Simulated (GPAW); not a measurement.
Write an ASE script for GPAW 26.7.0 that does the following.

| Property | Result |
| --- | --- |
| Task | single point |
| Functional | r2SCAN |
| Potentials or basis | GPAW PAW data sets (gpaw-data 1.2.1), other valence |
| Cutoff | 450 eV |
| Basis | pw |
| k mesh | 6 × 6 × 6 |
| Occupations | fermi-dirac, width 0.05 eV |
| Spin | no spin polarisation |
| Maxiter | 120 |
| Convergence | default |
| Data set | Pt 10 |

Crystal: Sn2Pt.

```xyz
3
Lattice="0.0000 3.2125 3.2125 3.2125 0.0000 3.2125 3.2125 3.2125 0.0000" Properties=species:S:1:pos:R:3 pbc="T T T"
Pt    0.0000    0.0000    0.0000
Sn    4.8187    4.8187    4.8187
Sn    1.6062    1.6062    1.6062
```

One way to write it, as run:

run.py

```python
from ase.dft.bandgap import bandgap
from ase.io import write
from ase.spacegroup import crystal
from ase.units import GPa
from gpaw import GPAW, PW

# Pt 4a
# Sn 8c
atoms = crystal(['Pt', 'Sn'],
                basis=[[0.0, 0.0, 0.0],
                       [0.25, 0.25, 0.75]],
                spacegroup=225, setting=1,  # Fm-3m
                cellpar=[6.425, 6.425, 6.425, 90.0, 90.0, 90.0],
                primitive_cell=True)

calc = GPAW(mode=PW(450),
            xc='MGGA_X_R2SCAN+MGGA_C_R2SCAN',
            kpts={'size': (6, 6, 6), 'gamma': True},
            occupations={'name': 'fermi-dirac', 'width': 0.05},
            setups={'Pt': '10'},
            nbands=-14,
            maxiter=120,
            txt='gpaw.txt')
atoms.calc = calc
energy = atoms.get_potential_energy()
forces = atoms.get_forces()
stress = atoms.get_stress()
calc.write('gs.gpw')
write('result.traj', atoms)
print(f'Energy: {energy:.6f} eV')
print('Forces (eV/A):')
print(forces.round(4))
print('Stress (GPa):', (stress / GPa).round(3))
print('Fermi level:', round(calc.get_fermi_level(), 4), 'eV')
print(f'Gap: {bandgap(calc)[0]:.4f} eV, direct: {bandgap(calc, direct=True)[0]:.4f} eV')
```

Potentials or basis: GPAW PAW data sets (gpaw-data 1.2.1), other valence, pw.

Launch:

```console
$ OMP_NUM_THREADS=1 python run.py
```

It gave:

```json
{
  "Pressure": "0.8 GPa",
  "Band gap on the k mesh": "none (metal or under the smearing width)"
}
```

Caveat: the cutoff is short for stress and forces, so pressures can be off by a GPa or more; the PAW data sets were made with another functional, which shifts forces and pressure a little.

Run time: 33 s on 1 thread of Intel(R) Xeon(R) 6975P-C (Granite Rapids) (shared host), peak memory 0.36 GiB.
